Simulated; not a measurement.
**Charge transition levels of the Zr on the Si site in Si, term by term**

Level of theory: DFT PBE, scalar-relativistic, plane waves, PAW. Run with 420 eV cutoff, 2×2×2 k-mesh, shifted by half a step, Gaussian smearing of 0.02 eV, collinear spin in charge +1, -1 alone.

Host crystal, relaxed:

```xyz
4
Lattice="3.8513 0.0000 0.0000 -1.9256 3.3353 0.0000 0.0000 0.0000 6.3650" Properties=species:S:1:pos:R:3 pbc="T T T"
Si    0.0000    2.2235    0.4006
Si    1.9256    1.1118    3.5831
Si    0.0000    2.2235    2.7820
Si    1.9256    1.1118    5.9645
```

The Zr on the Si site was set at (0.333, 0.667, 0.063) of the host cell, in a supercell of 36 sites (736 Å³), relaxed at fixed cell in each charge q, from a start with the atoms near it displaced at random. In charge +1 some atom moved by up to 1.1 Å, so the relaxed defect can differ in kind from the start: near the site, 3 Si at 2.36 Å, 1 Si at 2.38 Å became 1 Si at 2.58 Å, 2 Si at 2.59 Å, 1 Si at 2.84 Å, 1 Si at 2.97 Å (charge +1). The host's Kohn–Sham gap is 0.45 eV and its static dielectric constant 13.0 (mean). For each charge: the supercell's free energy over the neutral one with q electrons exchanged at the valence band top, F(q) − F(0) + qE_v; the image-charge term; and the term that aligns the potential far from the defect with the host's.

```json
{"q": "+1", "F(q) − F(0) + qE_v (eV)": "-0.450", "image charge (eV)": "0.175", "alignment (eV)": "0.146"}
{"q": "0", "F(q) − F(0) + qE_v (eV)": "0.000", "image charge (eV)": "0.000", "alignment (eV)": "0.000"}
{"q": "-1", "F(q) − F(0) + qE_v (eV)": "0.743", "image charge (eV)": "0.175", "alignment (eV)": "-0.286"}
```

Q: Add the terms and find the levels between neighbouring charges, ε(q/q′) = [A(q′) − A(q)]/(q − q′), with and without the two corrections.

A: A(q): -0.129 eV for +1, 0.000 eV for 0, 0.632 eV for -1.
```
 level corrected (eV over E_v) uncorrected (eV)
(+1/0)                     0.13              0.45
(0/-1)                     0.63              0.74
```

As a check, a point charge in a simple cubic cell of this volume has q²αe²/(2εL) = 0.174 q² eV (e² = 14.40 eV Å, α = 2.837, L = 9.03 Å); the shape of the real cell and the anisotropy of ε can change it somewhat. The term grows as q², so it pushes donor levels down and acceptor levels up. The program doubts the alignment for q = +1, -1, so levels beside it are uncertain by about that term.

Q: Which of these charges is lowest with the Fermi level at the valence band top, at mid-gap and at the conduction band bottom?

A: The line A(q) + qE_F that lies lowest gives the charge: +1 at E_F = 0.00 eV, 0 at E_F = 0.23 eV, 0 at E_F = 0.45 eV. (0/-1) falls outside this Kohn–Sham gap, so the change of charge isn't reached within it; the real gap is usually wider and may hold a localised level, while a level that comes from a carrier in the host's bands only marks the band edge and moves with it. In charge +1, -1 the cell has partly filled levels, from a carrier spread over the host's bands, a defect level that the small cell broadens into a band, or a degenerate defect level, so the levels beside it are doubtful. In charge -1 the extra carrier may sit in the host's bands, sampled away from their edge; a term of -0.16 eV would put the level beside it at that edge (it also undoes corrections that don't apply to a spread carrier) and isn't included above. Charges beyond those computed could lie lower near the band edges.

Q: The neutral defect forms at 2.28 eV with atoms taken from and returned to the elements. What are the formation energies at those three Fermi levels, and what share of sites would hold the defect at 1200 K with E_F at mid-gap, if the host still stood at that temperature?

A: E_f = E_f(0) + A(q) + qE_F = 2.16, 2.28, 2.28 eV. In the dilute limit the share is exp(−E_f/k_BT) = exp(−2.285/0.1034) = 2.5×10⁻¹⁰, leaving out degeneracy and vibrational entropy. Both elements stand at their elemental potentials, a limit that the host or competing compounds often put out of reach. The small cell and the narrow Kohn–Sham gap leave errors of tenths of an eV or more, which change the share by orders of magnitude.

This form isn't the element's structure at ambient conditions.

Run times: 6 of the runs behind this (inputs of 2 to 36 atoms) needed 1.4 s to 8.3 min of wall time each (median 48 s), on 1 to 4 threads of AMD EPYC 7R43 (Zen 3) or Arm Neoverse V1 (where recorded). For example: PBE single point, 6.1 s on 4 threads; PBE relaxation (3 runs), 84 s to 8.3 min each on 4 threads. Launch command of the longest: `dft run input.yaml --threads 4 --pin off --max-ram 10240MiB --backend cpu --events-out ev --progress --plain --runs-dir out`. This isn't a like-for-like benchmark. Some machines were shared with other jobs. The program was a development build.
